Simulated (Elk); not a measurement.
**Band structure of InPd**

```xyz
2
Lattice="3.2719 0.0000 0.0000 0.0000 3.2719 0.0000 0.0000 0.0000 3.2719" Properties=species:S:1:pos:R:3 pbc="T T T"
In    0.0000    0.0000    0.0000
Pd    1.6359    1.6359    1.6359
```

Atom numbers follow the list: In1, Pd2.

The cell is the one relaxed in the Materials Project (mp-21215), not relaxed further here; entries there can be hypothetical.

Spin polarisation is left out, and whether a magnetic state lies lower isn't shown here.

No spin–orbit coupling, which matters for the heavy atoms here.

Method: DFT, PBE, all-electron APW+lo, Dirac cores, scalar-relativistic bands (Elk 11.2.3 with local patches).

Sampling and basis: a Γ-centred 9×9×9 k mesh, Fermi–Dirac smearing of 0.0272 eV, R·Kmax = 8 on the mean sphere radius, lmax = 10, no spin polarisation; no run of a second program bears this one out, and levels, gaps and moments can depend on Elk's basis and start.

Points in fractions of the reciprocal vectors of this cell: Γ (0, 0, 0), X (0, 0.5, 0), M (0.5, 0.5, 0), R (0.5, 0.5, 0.5). The path joins them by straight lines in the order Γ–X–M–Γ–R–X–R–M; legs that retrace an earlier one aren't tabulated. Energies are in eV from the Fermi level.

(1) Metal or insulator at this level of theory?

(2) Tabulate bands 15 to 21, counted from the lowest band of the run, along the path.

Answers

(1) No gap opens: metallic or semimetallic.

(2) 
```
k (1/Å)  point  band 15  band 16  band 17  band 18  band 19  band 20  band 21
   0.00      Γ    -3.89    -2.35    -2.35    -2.35     4.18     4.18     4.18
   0.16           -3.87    -2.43    -2.43    -2.35     3.39     4.40     4.40
   0.32           -3.85    -2.64    -2.64    -2.36     1.87     5.02     5.02
   0.48           -3.88    -2.90    -2.90    -2.38     0.40     5.97     5.97
   0.64           -3.88    -3.12    -3.12    -2.40    -0.62     7.15     7.15
   0.80           -3.87    -3.27    -3.27    -2.41    -1.08     8.48     8.48
   0.96      X    -3.87    -3.33    -3.33    -2.41    -1.18     9.52     9.52
   1.12           -3.82    -3.29    -3.29    -2.44    -1.18     7.79     9.18
   1.28           -3.67    -3.19    -3.17    -2.51    -1.19     5.88     7.25
   1.44           -3.45    -3.04    -2.98    -2.59    -1.21     4.17     5.45
   1.60           -3.17    -2.90    -2.75    -2.68    -1.29     2.75     3.91
   1.76           -2.79    -2.77    -2.73    -2.51    -1.51     1.76     2.81
   1.92      M    -2.75    -2.75    -2.40    -2.40    -1.77     1.39     2.39
   2.08           -2.78    -2.74    -2.67    -2.65    -1.42     1.62     2.89
   2.24           -2.99    -2.99    -2.85    -2.71    -0.78     1.79     4.41
   2.40           -3.28    -3.18    -2.91    -2.65    -0.01     1.90     6.42
   2.56           -3.50    -3.26    -2.92    -2.58     0.86     2.08     7.50
   2.72           -3.67    -3.15    -2.84    -2.51     1.79     2.39     6.41
   2.88           -3.78    -2.83    -2.68    -2.43     2.73     2.87     5.43
   3.04           -3.85    -2.53    -2.49    -2.38     3.52     3.56     4.66
   3.20           -3.89    -2.37    -2.36    -2.35     4.08     4.10     4.23
   3.28      Γ    -3.89    -2.35    -2.35    -2.35     4.18     4.18     4.18
   3.36           -3.89    -2.37    -2.35    -2.35     4.13     4.15     4.15
   3.52           -3.86    -2.54    -2.43    -2.43     3.81     3.92     3.92
   3.67           -3.81    -2.80    -2.58    -2.58     3.43     3.55     3.55
   3.83           -3.72    -3.01    -2.78    -2.78     3.09     3.17     3.17
   3.99           -3.66    -3.05    -2.95    -2.95     2.80     2.84     2.84
   4.15           -3.80    -2.90    -2.90    -2.79     2.50     2.62     2.62
   4.31           -4.10    -2.65    -2.65    -2.16     2.11     2.53     2.53
   4.47           -4.43    -2.33    -2.33    -1.15     1.59     2.61     2.61
   4.62           -4.70    -2.02    -2.02    -0.03     1.21     2.86     2.86
   4.78           -4.88    -1.81    -1.81     0.03     2.27     3.29     3.29
   4.94      R    -4.94    -1.73    -1.73    -0.14     3.71     3.71     3.71
   5.10           -4.88    -1.84    -1.77     0.03     2.42     2.71     3.92
   5.26           -4.70    -2.14    -1.92     0.21     1.00     1.99     4.49
   5.42           -4.44    -2.52    -2.20    -0.33    -0.08     2.40     4.83
   5.58           -4.14    -2.91    -2.55    -1.17    -0.70     3.45     5.27
   5.74           -3.85    -3.27    -2.66    -1.95    -1.00     4.74     5.89
   5.90           -3.60    -3.55    -2.59    -2.57    -1.13     6.16     6.72
   6.06           -3.76    -3.43    -3.06    -2.47    -1.18     7.67     7.76
   6.22           -3.86    -3.34    -3.30    -2.42    -1.19     8.99     9.13
   6.30      X    -3.87    -3.33    -3.33    -2.41    -1.18     9.52     9.52
   7.66      R    -4.94    -1.73    -1.73    -0.14     3.71     3.71     3.71
   7.80           -4.88    -1.86    -1.73     0.02     2.73     2.73     3.41
   7.95           -4.71    -2.20    -1.74     0.38     1.58     1.58     2.98
   8.10           -4.43    -2.64    -1.75     0.50     0.50     0.77     2.69
   8.25           -4.03    -3.06    -1.76    -0.49    -0.49     1.08     2.52
   8.40           -3.54    -3.38    -1.77    -1.39    -1.39     1.28     2.43
   8.54           -2.96    -2.96    -2.17    -2.17    -1.76     1.37     2.40
   8.62      M    -2.75    -2.75    -2.40    -2.40    -1.77     1.39     2.39
```

Timing: the Elk run behind this (2 atoms in its input) took 36 s of wall time on one thread (processor not recorded). The command was `OMP_NUM_THREADS=1 elk`.
